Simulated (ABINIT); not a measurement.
# LaP (Fm-3m) in ABINIT: notebook

One crystal, LaP, is run at these levels: PBEsol, LDA; tasks: single point.

All numbers are computed with ABINIT 10.8.3 (patched build); they aren't measurements. Logs are shortened: lines on timing, memory, paths and dates and some standing lists are left out, and cuts for length are marked. The log counts tension as positive stress, the text compression.

### 1 Starting point

Symmetry: Fm-3m, No. 225, cubic system. The conventional cell has a = 6.025 Å, b = 6.025 Å, c = 6.025 Å, α = 90.00°, β = 90.00°, γ = 90.00°. Around La (site symmetry m-3m) lie 6 P at 3.01 Å. P (site symmetry m-3m) is surrounded by 6 La at 3.01 Å.

### 2 Single point, PBEsol

File run.abi:

```
pp_dirpath "./"
pseudos "La.upf, P.upf"

acell 4.2603183566 4.2603183566 4.2603183566 Angstrom
rprim
     0.0000000000     0.7071067812     0.7071067812
     0.7071067812     0.0000000000     0.7071067812
     0.7071067812     0.7071067812     0.0000000000
ntypat 2
znucl 57 15
natom 2
typat 1 2
xred
     0.0000000000     0.0000000000     0.0000000000
     0.5000000000     0.5000000000     0.5000000000

ecut 50.0

kptopt 1
ngkpt 6 6 6
nshiftk 1
shiftk 0.0 0.0 0.0

ixc -116133

nband 15
occopt 3
tsmear 0.00183747

nstep 100
tolvrs 1.0e-10

iomode 3
prtwf 0
prtden 0
prteig 0
prtebands 0
prtvol 2
```

Potentials or basis: PseudoDojo NC SR PBEsol v0.4.1 standard.

Command:

```
> mpirun --bind-to none -np 4 abinit run.abi > log 2>&1
```

run.abo:

```text
.Version 10.8.3 of ABINIT
 Symmetries : space group Fm -3 m (#225); Bravais cF (face-center cubic)
================================================================================
 Values of the parameters that define the memory need of the present run
     intxc =       0    ionmov =       0      iscf =       7    lmnmax =       8
     lnmax =       8     mgfft =      54  mpssoang =       4    mqgrid =    3001
     natom =       2  nloc_mem =       1    nspden =       1   nspinor =       1
    nsppol =       1      nsym =      48    n1xccc =    2501    ntypat =       2
    occopt =       3   xclevel =       2
       mpw =        6253          nfft =      157464          nkpt =          16
================================================================================
================================================================================

--------------------------------------------------------------------------------
------------- Echo of variables that govern the present computation ------------
--------------------------------------------------------------------------------
 -outvars: echo values of preprocessed input variables --------
            acell      8.0508349032E+00  8.0508349032E+00  8.0508349032E+00 Bohr
              amu      1.38905500E+02  3.09737620E+01
             ecut      5.00000000E+01 Hartree
              ixc     -116133
         kptrlatt        6    0    0      0    6    0      0    0    6
          kptrlen      4.83050094E+01
            natom           2
            nband          15
            ngfft          54      54      54
             nkpt          16
            nstep         100
             nsym          48
           ntypat           2
           occopt           3
           prtden           0
        prtebands           0
           prteig           0
           prtvol           2
            prtwf           0
            rprim      0.0000000000E+00  7.0710678120E-01  7.0710678120E-01
                       7.0710678120E-01  0.0000000000E+00  7.0710678120E-01
                       7.0710678120E-01  7.0710678120E-01  0.0000000000E+00
          spgroup         225
           tolvrs      1.00000000E-10
           tsmear      1.83747000E-03 Hartree
            typat      1  2
           xangst      0.0000000000E+00  0.0000000000E+00  0.0000000000E+00
                       3.0125000000E+00  3.0125000000E+00  3.0125000000E+00
            xcart      0.0000000000E+00  0.0000000000E+00  0.0000000000E+00
                       5.6927999543E+00  5.6927999543E+00  5.6927999543E+00
             xred      0.0000000000E+00  0.0000000000E+00  0.0000000000E+00
                       5.0000000000E-01  5.0000000000E-01  5.0000000000E-01
            znucl       57.00000   15.00000

================================================================================

 chkinp: Checking input parameters for consistency.

================================================================================
== DATASET  1 ==================================================================

--- !DatasetInfo
iteration_state: {dtset: 1, }
dimensions: {natom: 2, nkpt: 16, mband: 15, nsppol: 1, nspinor: 1, nspden: 1, mpw: 6253, }
cutoff_energies: {ecut:  50.0, pawecutdg:  -1.0, }
electrons: {nelect:   1.60000000E+01, charge:   0.00000000E+00, occopt:   3.00000000E+00, tsmear:   1.83747000E-03, }
meta: {optdriver: 0, ionmov: 0, optcell: 0, iscf: 7, paral_kgb: 0, }
...

 Real(R)+Recip(G) space primitive vectors, cartesian coordinates (Bohr,Bohr^-1):
 R(1)=  0.0000000  5.6928000  5.6928000  G(1)= -0.0878302  0.0878302  0.0878302
 R(2)=  5.6928000  0.0000000  5.6928000  G(2)=  0.0878302 -0.0878302  0.0878302
 R(3)=  5.6928000  5.6928000  0.0000000  G(3)=  0.0878302  0.0878302 -0.0878302
 Unit cell volume ucvol=  3.6898420E+02 bohr^3
 Angles (23,13,12)=  6.00000000E+01  6.00000000E+01  6.00000000E+01 degrees

 getcut: wavevector=  0.0000  0.0000  0.0000  ngfft=  54  54  54
         ecut(hartree)=     50.000   => boxcut(ratio)=   2.10791

--- Pseudopotential description ------------------------------------------------
- pspini: atom type   1  psp file is ./La.upf
12 -116133 3 -1 1812                          pspcod,pspxc,lmax,lloc,mmax
     nproj     2     2     2     2

- pspini: atom type   2  psp file is ./P.upf
12 -116133 2 -1 1298                          pspcod,pspxc,lmax,lloc,mmax
     nproj     2     2     2     0

   5.82360466E+02                                ecore*ucvol(ha*bohr**3)
--------------------------------------------------------------------------------

================================================================================

--- !BeginCycle
iteration_state: {dtset: 1, }
[... 77 lines left out ...]

 ----iterations are completed or convergence reached----

 Mean square residual over all n,k,spin=   50.653E-06; max=  71.171E-04
   0.0000  0.0000  0.0000    1  1.68544E-04 kpt; spin; max resid(k); each band:
  3.87E-17 2.78E-17 2.78E-17 2.79E-17 4.36E-17 1.76E-14 4.38E-11 9.65E-10
  3.66E-12 2.75E-09 9.05E-09 7.27E-10 5.68E-08 4.63E-07 1.69E-04
   0.1667  0.0000  0.0000    1  5.18052E-04 kpt; spin; max resid(k); each band:
  4.57E-17 8.01E-17 1.67E-17 1.70E-17 1.15E-16 7.54E-13 1.56E-13 2.77E-12
  1.57E-08 5.55E-09 2.34E-07 2.59E-06 7.65E-06 2.61E-06 5.18E-04
   0.3333  0.0000  0.0000    1  3.70570E-04 kpt; spin; max resid(k); each band:
  3.92E-17 1.62E-16 6.71E-18 7.16E-18 1.66E-16 9.92E-17 5.54E-15 1.09E-15
  4.12E-08 1.38E-07 9.29E-07 1.03E-06 1.66E-06 1.40E-04 3.71E-04
   0.5000  0.0000  0.0000    1  7.11712E-03 kpt; spin; max resid(k); each band:
  3.36E-17 1.94E-16 2.85E-18 3.06E-18 1.82E-16 5.73E-17 9.67E-17 9.35E-17
  2.56E-10 9.18E-08 5.14E-07 1.43E-05 2.57E-05 1.75E-05 7.12E-03
   0.1667  0.1667  0.0000    1  3.85141E-04 kpt; spin; max resid(k); each band:
  4.03E-17 6.31E-17 3.79E-17 3.81E-17 1.01E-16 5.04E-16 1.46E-13 1.88E-12
  1.07E-10 7.39E-07 2.71E-06 2.66E-06 8.53E-07 5.75E-07 3.85E-04
   0.3333  0.1667  0.0000    1  2.52989E-04 kpt; spin; max resid(k); each band:
  3.53E-17 1.29E-16 3.15E-17 2.53E-17 1.27E-16 1.45E-16 2.73E-15 3.59E-13
[... 16 lines left out ...]
  -0.3333  0.3333  0.0000    1  6.74806E-04 kpt; spin; max resid(k); each band:
  2.43E-17 1.27E-16 1.03E-16 2.25E-17 1.03E-16 2.01E-16 2.64E-16 3.11E-16
  7.54E-08 1.90E-07 1.01E-06 6.58E-07 3.02E-05 8.26E-06 6.75E-04
   0.5000  0.5000  0.0000    1  6.98602E-05 kpt; spin; max resid(k); each band:
  5.63E-18 1.43E-16 8.05E-17 8.06E-17 8.38E-18 1.70E-16 5.14E-15 1.25E-14
  2.63E-14 3.84E-05 4.25E-06 2.51E-06 6.41E-05 6.99E-05 4.79E-06
   0.5000  0.3333  0.1667    1  7.22266E-05 kpt; spin; max resid(k); each band:
  2.63E-17 1.33E-16 7.39E-17 2.40E-17 1.06E-16 7.65E-17 5.93E-17 3.05E-16
  2.65E-09 1.11E-06 4.44E-06 1.38E-06 3.97E-06 7.22E-05 1.82E-05
  -0.3333  0.3333  0.1667    1  6.38194E-04 kpt; spin; max resid(k); each band:
  2.24E-17 1.43E-16 7.21E-17 3.70E-17 1.02E-16 8.49E-17 8.98E-17 1.74E-16
  6.85E-09 5.85E-08 5.82E-07 4.89E-06 1.17E-06 9.85E-07 6.38E-04
  -0.3333  0.5000  0.1667    1  3.75079E-05 kpt; spin; max resid(k); each band:
  1.37E-17 1.20E-16 8.98E-17 7.00E-17 5.88E-17 8.76E-17 1.47E-16 5.77E-16
  2.08E-10 5.06E-09 7.70E-07 3.75E-05 4.46E-07 2.39E-05 3.94E-06
 reduced coordinates (array xred) for    2 atoms
       0.000000000000      0.000000000000      0.000000000000
       0.500000000000      0.500000000000      0.500000000000
 rms dE/dt=  0.0000E+00; max dE/dt=  0.0000E+00; dE/dt below (all hartree)
    1       0.000000000000      0.000000000000      0.000000000000
    2       0.000000000000      0.000000000000      0.000000000000

 cartesian coordinates (angstrom) at end:
    1      0.00000000000000     0.00000000000000     0.00000000000000
    2      3.01250000002270     3.01250000002270     3.01250000002270

 cartesian forces (hartree/bohr) at end:
    1     -0.00000000000000    -0.00000000000000    -0.00000000000000
    2     -0.00000000000000    -0.00000000000000    -0.00000000000000
 frms,max,avg= 0.0000000E+00 0.0000000E+00   0.000E+00  0.000E+00  0.000E+00 h/b

 cartesian forces (eV/Angstrom) at end:
    1     -0.00000000000000    -0.00000000000000    -0.00000000000000
    2     -0.00000000000000    -0.00000000000000    -0.00000000000000
 frms,max,avg= 0.0000000E+00 0.0000000E+00   0.000E+00  0.000E+00  0.000E+00 e/A
 length scales=  8.050834903152  8.050834903152  8.050834903152 bohr
              =  4.260318356600  4.260318356600  4.260318356600 angstroms
 Fermi (or HOMO) energy (hartree) =   0.23208   Average Vxc (hartree)=  -0.36902
 Eigenvalues (hartree) for nkpt=  16  k points:
 kpt#   1, nband= 15, wtk=  0.00463, kpt=  0.0000  0.0000  0.0000 (reduced coord)
  -0.93485   -0.32879   -0.32879   -0.32879   -0.10547    0.23498    0.23498    0.23498
   0.29532    0.29532    0.29532    0.32745    0.32745    0.32782    0.34893
      occupation numbers for kpt#   1
   2.00000    2.00000    2.00000    2.00000    2.00000    0.34264    0.34264    0.34264
   0.00000    0.00000    0.00000    0.00000    0.00000    0.00000    0.00000
 kpt#   2, nband= 15, wtk=  0.03704, kpt=  0.1667  0.0000  0.0000 (reduced coord)
  -0.93440   -0.33591   -0.32927   -0.32927   -0.09224    0.19532    0.21045    0.21045
   0.29611    0.30808    0.30808    0.33829    0.33833    0.33838    0.36155
      occupation numbers for kpt#   2
   2.00000    2.00000    2.00000    2.00000    2.00000    2.00000    1.99998    1.99998
   0.00000    0.00000    0.00000    0.00000    0.00000    0.00000    0.00000
 kpt#   3, nband= 15, wtk=  0.03704, kpt=  0.3333  0.0000  0.0000 (reduced coord)
  -0.93350   -0.34865   -0.33022   -0.33022   -0.06498    0.14140    0.18076    0.18076
   0.30858    0.32767    0.32767    0.34235    0.34239    0.34610    0.37095
      occupation numbers for kpt#   3
   2.00000    2.00000    2.00000    2.00000    2.00000    2.00000    2.00000    2.00000
[... 64 lines left out ...]
      occupation numbers for kpt#  14
   2.00000    2.00000    2.00000    2.00000    2.00000    2.00000    2.00000    2.00000
   0.00000    0.00000    0.00000    0.00000    0.00000    0.00000    0.00000
 kpt#  15, nband= 15, wtk=  0.11111, kpt= -0.3333  0.3333  0.1667 (reduced coord)
  -0.93262   -0.34693   -0.33921   -0.33449   -0.07022    0.15521    0.18841    0.18970
   0.31343    0.31681    0.33789    0.34022    0.34259    0.34742    0.35155
      occupation numbers for kpt#  15
   2.00000    2.00000    2.00000    2.00000    2.00000    2.00000    2.00000    2.00000
   0.00000    0.00000    0.00000    0.00000    0.00000    0.00000    0.00000
 kpt#  16, nband= 15, wtk=  0.05556, kpt= -0.3333  0.5000  0.1667 (reduced coord)
  -0.93248   -0.34471   -0.33907   -0.33772   -0.08026    0.18197    0.19521    0.19847
   0.28255    0.32978    0.33951    0.34150    0.34213    0.34606    0.34847
      occupation numbers for kpt#  16
   2.00000    2.00000    2.00000    2.00000    2.00000    2.00000    2.00000    2.00000
   0.00000    0.00000    0.00000    0.00000    0.00000    0.00000    0.00000
 Total charge density [el/Bohr^3]
)     Maximum=    2.6853E-01  at reduced coord.    0.9259    0.9444    0.9444
)Next maximum=    2.6853E-01  at reduced coord.    0.1852    0.9444    0.9444
)     Minimum=    9.7205E-04  at reduced coord.    0.5000    0.5000    0.5000
)Next minimum=    2.4561E-03  at reduced coord.    0.0000    0.0000    0.0000
   Integrated=    1.6000E+01

--- !EnergyTerms
iteration_state     : {dtset: 1, }
comment             : Components of total free energy in Hartree
kinetic             :  1.09939267522572E+01
hartree             :  4.18802441795567E+00
xc                  : -1.03825458382624E+01
Ewald energy        : -3.46604696495664E+01
psp_core            :  1.57828024493833E+00
local_psp           : -1.86699579062064E+01
non_local_psp       :  4.80485612222046E+00
internal            : -4.21478858566636E+01
'-kT*entropy'       : -1.04010703310362E-04
total_energy        : -4.21479898673669E+01
total_energy_eV     : -1.14690523177261E+03
band_energy         : -2.95056224594574E+00
...

 Cartesian components of stress tensor (hartree/bohr^3)
  sigma(1 1)=  5.92768647E-05  sigma(3 2)=  0.00000000E+00
  sigma(2 2)=  5.92768647E-05  sigma(3 1)=  0.00000000E+00
  sigma(3 3)=  5.92768647E-05  sigma(2 1)=  0.00000000E+00

-Cartesian components of stress tensor (GPa)         [Pressure= -1.7440E+00 GPa]
- sigma(1 1)=  1.74398557E+00  sigma(3 2)=  0.00000000E+00
- sigma(2 2)=  1.74398557E+00  sigma(3 1)=  0.00000000E+00
- sigma(3 3)=  1.74398557E+00  sigma(2 1)=  0.00000000E+00

== END DATASET(S) ==============================================================
================================================================================

 -outvars: echo values of variables after computation  --------
            acell      8.0508349032E+00  8.0508349032E+00  8.0508349032E+00 Bohr
           etotal     -4.2147989867E+01
            fcart     -0.0000000000E+00 -0.0000000000E+00 -0.0000000000E+00
                      -0.0000000000E+00 -0.0000000000E+00 -0.0000000000E+00
            rprim      0.0000000000E+00  7.0710678120E-01  7.0710678120E-01
                       7.0710678120E-01  0.0000000000E+00  7.0710678120E-01
                       7.0710678120E-01  7.0710678120E-01  0.0000000000E+00
           strten      5.9276864660E-05  5.9276864660E-05  5.9276864660E-05
                       0.0000000000E+00  0.0000000000E+00  0.0000000000E+00
           xangst      0.0000000000E+00  0.0000000000E+00  0.0000000000E+00
                       3.0125000000E+00  3.0125000000E+00  3.0125000000E+00
             xred      0.0000000000E+00  0.0000000000E+00  0.0000000000E+00
                       5.0000000000E-01  5.0000000000E-01  5.0000000000E-01
 Calculation completed.
```

Wall time 48 s (4 MPI ranks of Arm Neoverse V1, shared host); peak memory 0.4 GiB.

Results:

- Free energy: -1146.9052 eV
- Pressure: -1.7 GPa
- Band gap on the k mesh: none (metal or under the smearing width)
- Valence electrons inside the program's atomic spheres: La 6.03; P 2.74

Levels at points of the mesh, in eV from the Fermi level:
```csv
k point,band 5,band 6,band 7,band 8,band 9,band 10,band 11,band 12
"(0.00, 0.00, 0.00)",-9.19,0.08,0.08,0.08,1.72,1.72,1.72,2.60
"(0.50, 0.00, 0.00)",-7.68,-3.11,-1.70,-1.70,2.44,2.74,2.74,3.02
"(0.50, 0.50, 0.00)",-8.80,-0.92,-0.18,-0.13,-0.13,2.89,2.92,2.99
```

The run has no spin-orbit coupling, so splittings on La are missing.

### 3 Single point, LDA

File run.abi:

```
pp_dirpath "./"
pseudos "La_sc.hgh, P.hgh"

acell 3*1.0 Angstrom
rprim
     0.0000000000     3.0125000000     3.0125000000
     3.0125000000     0.0000000000     3.0125000000
     3.0125000000     3.0125000000     0.0000000000
ntypat 2
znucl 57 15
natom 2
typat 1 2
xred
     0.0000000000     0.0000000000     0.0000000000
     0.5000000000     0.5000000000     0.5000000000

ecut 31.0

kptopt 1
ngkpt 6 6 6
nshiftk 1
shiftk 0.0 0.0 0.0

ixc 7

nband 15
occopt 3
tsmear 0.00183747

nstep 100
tolvrs 1.0e-10

iomode 3
prtwf 0
prteig 0
prtebands 0
enunit 2
prtvol 2
prtden 1
prtvha 1
prtvclmb 1
prtpot 1
prtelf 1
```

Potentials or basis: HGH LDA semicore.

Command:

```
> mpirun --bind-to none -np 4 abinit run.abi > log 2>&1
```

Run time: 15 s. Hardware: 4 MPI ranks of Arm Neoverse N1, shared host; peak memory 0.28 GiB.

It converged, with:

```
Free energy                                           : -1047.1746 eV
Pressure                                              : -3.4 GPa
Band gap on the k mesh                                : none (metal or under the smearing width)
Valence electrons inside the program's atomic spheres : La 6.00; P 2.76
```

Levels at points of the mesh, in eV from the Fermi level:
```csv
k point,band 4,band 5,band 6,band 7,band 8,band 9,band 10,band 11,band 12,band 13
"(0.00, 0.00, 0.00)",-15.70,-9.30,0.35,0.35,0.35,1.51,1.51,1.51,2.39,2.39
"(0.50, 0.00, 0.00)",-15.76,-7.80,-3.24,-1.83,-1.83,4.16,4.29,4.29,4.58,7.13
"(0.50, 0.50, 0.00)",-15.90,-8.90,-1.05,-0.34,-0.05,-0.05,3.59,5.29,5.29,5.69
```

Caveat: HGH potentials are hard and often keep d shells in the core, so these values are rough.
